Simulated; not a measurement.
ZnSe: relaxation

The command:

```bash
dft run input.yaml --threads 2 --pin off --max-ram 3584MiB --backend cpu --events-out ev --progress --plain --runs-dir out
```

Input:

```yaml
crystal:
  lattice:
    - [2.019721, 3.498258, 0.0]
    - [-2.019721, 3.498258, 0.0]
    - [0.0, 0.0, 6.627527]
  atoms:
    - { symbol: Zn, position: [0.33333, 0.33334, 0.0] }
    - { symbol: Zn, position: [0.66666, 0.66667, 0.5] }
    - { symbol: Se, position: [0.33333, 0.33334, 0.385] }
    - { symbol: Se, position: [0.66666, 0.66667, 0.885] }
  symmetry: { tolerance: 0.0003 }
kpoints:
  mp_grid: { grid: [7, 7, 4], shift: [0, 0, 0] }
magnetization:
  spin_polarized: false
scf:
  occupations: { method: fermi_dirac }
  lower_state_search: "off"
hamiltonian:
  pseudopotentials: { kind: paw }
  xc: pbe
basis:
  ecutwfc: 420
  fft_grid_basis: typed
relax:
  max_steps: 80
  cell: { p_target: 5.0 }
output:
  forces: true
  stress: true
  eigenvalues: true
  bader: true
  populations: true
  elf: true
  write_potential: true
  volumetric_format: npy
  dos:
    e_range: [-12, 8]
    de: 0.05
    projected: { site_lists: { Se: [Se], Zn: [Zn] } }
checkpoint:
  read: saved_state
```

Origin of the cell: a database entry, scaled a little.

The smearing width isn't typed, so it takes its default of 0.1 eV.

The saved state is a converged single point of the same cell.

Steps («new basis» is an SCF on plane waves selected anew at the same cell):

```json
{"step": "1", "ΔH (meV/atom)": "0.0", "max force component (eV/Å)": "0.304", "P (GPa)": "0.55", "volume (Å³)": "93.65", "SCF iterations": "7", "step was": "accepted"}
{"step": "2", "ΔH (meV/atom)": "-28.4", "max force component (eV/Å)": "0.147", "P (GPa)": "4.84", "volume (Å³)": "87.72", "SCF iterations": "7", "step was": "accepted"}
{"step": "3", "ΔH (meV/atom)": "-29.5", "max force component (eV/Å)": "0.025", "P (GPa)": "5.19", "volume (Å³)": "87.30", "SCF iterations": "5", "step was": "accepted"}
{"step": "4", "ΔH (meV/atom)": "-29.6", "max force component (eV/Å)": "0.000", "P (GPa)": "4.99", "volume (Å³)": "87.51", "SCF iterations": "5", "step was": "accepted"}
{"step": "5", "ΔH (meV/atom)": "-29.1", "max force component (eV/Å)": "0.000", "P (GPa)": "4.99", "volume (Å³)": "87.51", "SCF iterations": "7", "step was": "new basis"}
```

The starting structure.

Space group P6_3mc (No. 186); the run's cell has a = 4.039 Å, b = 4.039 Å, c = 6.628 Å, α = 90.00°, β = 90.00°, γ = 60.00°. Shortest distances: Se–Zn 2.45 Å.

After:

Space group P6_3mc (No. 186); the run's cell has a = 3.944 Å, b = 3.944 Å, c = 6.495 Å, α = 90.00°, β = 90.00°, γ = 60.00°. Shortest distances: Se–Zn 2.42 Å.

```
CELL_PARAMETERS angstrom
1.97218 3.41591 0.00000
-1.97218 3.41591 0.00000
0.00000 0.00000 6.49459
ATOMIC_POSITIONS crystal
Zn 0.33333 0.33333 0.00583
Zn 0.66667 0.66667 0.50583
Se 0.33333 0.33333 0.37917
Se 0.66667 0.66667 0.87917
```

```
Enthalpy lowered by     : 29.1 meV/atom
Volume change           : -6.57 %
Final pressure          : 4.99 GPa
Relaxation steps listed : 5
```

Caveats: the relaxation held the start's symmetry, so the end may be a saddle point.

It ran for 40 s on 2 threads of Arm Neoverse V1 (shared host), peak memory 0.39 GiB, from a saved density.
